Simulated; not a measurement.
A (101) slab of ZrO$_{2}$ (P4_2/nmc (No. 137)), 20 planes, outer planes O (top) and O (bottom), with 24 atoms (Zr8O16) in a surface cell of A = 22.864 Å², as cut from the bulk:

```xyz
24
Lattice="3.6015 0.0000 0.0000 0.0000 6.3485 0.0000 0.0000 0.0000 25.6962" Properties=species:S:1:pos:R:3 pbc="T T T"
O     1.8007    3.3486    7.5000
O     0.0000    6.0645    7.8157
Zr    0.0000    2.0431    8.3993
Zr    1.8007    5.2173    8.3993
O     1.8007    1.1959    8.9829
O     0.0000    3.9118    9.2986
O     1.8007    5.3917   10.4659
O     0.0000    1.7591   10.7816
Zr    0.0000    4.0861   11.3652
Zr    1.8007    0.9119   11.3652
O     1.8007    3.2389   11.9488
O     0.0000    5.9549   12.2645
O     1.8007    1.0862   13.4317
O     0.0000    3.8022   13.7474
Zr    0.0000    6.1292   14.3310
Zr    1.8007    2.9550   14.3310
O     1.8007    5.2820   14.9147
O     0.0000    1.6494   15.2304
O     1.8007    3.1293   16.3976
O     0.0000    5.8452   16.7133
Zr    0.0000    1.8238   17.2969
Zr    1.8007    4.9980   17.2969
O     1.8007    0.9766   17.8805
O     0.0000    3.6925   18.1962
```

Method: DFT r2SCAN, scalar-relativistic, plane waves, PAW. Plane waves to 500 eV, a k mesh through Γ of 7×4×1 on the computed 24-atom cell and Gaussian smearing (0.05 eV); no spin polarisation. The cell repeats along c with a dipole correction in the vacuum.

Against the same 24 atoms in the bulk, the slab as cut lies 3.971 eV higher and the relaxed slab 3.600 eV higher.

Q: Work out the surface energy before and after relaxation.

A: The slab has two faces, so γ = (E_slab − N·E_bulk)/(2A), the mean of both. As cut: 3.971/(2 × 22.864) = 0.0868 eV/Å², and 1 eV/Å² = 16.02 J/m², so γ = 1.39 J/m². Relaxed: 3.600/(2 × 22.864) = 0.0787 eV/Å² = 1.26 J/m². Relaxation recovers 9 % of the cost of cutting.

Q: What is the ideal work of this cut, per area?

A: Griffith's ideal work is 2γ: 2.78 J/m² if the new faces stay rigid, 2.52 J/m² if they relax. Other cuts parallel to this plane can cost less. One thickness was run, 20 planes, so γ can still shift with it.

The reference crystal is a form of ZrO2, which isn't its usual structure.

Wall times, where recorded: r2SCAN cell relaxation (6 atoms), 13 s on 2 threads of AMD EPYC 9R45 (Zen 5); r2SCAN single point (24 atoms), 65 s on 2 threads of Intel Xeon 6975P-C (Granite Rapids); r2SCAN relaxation (24 atoms), 7.1 min on 2 threads of Intel Xeon 6975P-C (Granite Rapids). Launch command: `dft run input.yaml --threads 2 --pin off --max-ram 5120MiB --backend cpu --events-out ev --progress --plain --runs-dir out`. The times give a sense of scale, and aren't a controlled comparison. The hosts were shared with other jobs. The program was a development build.
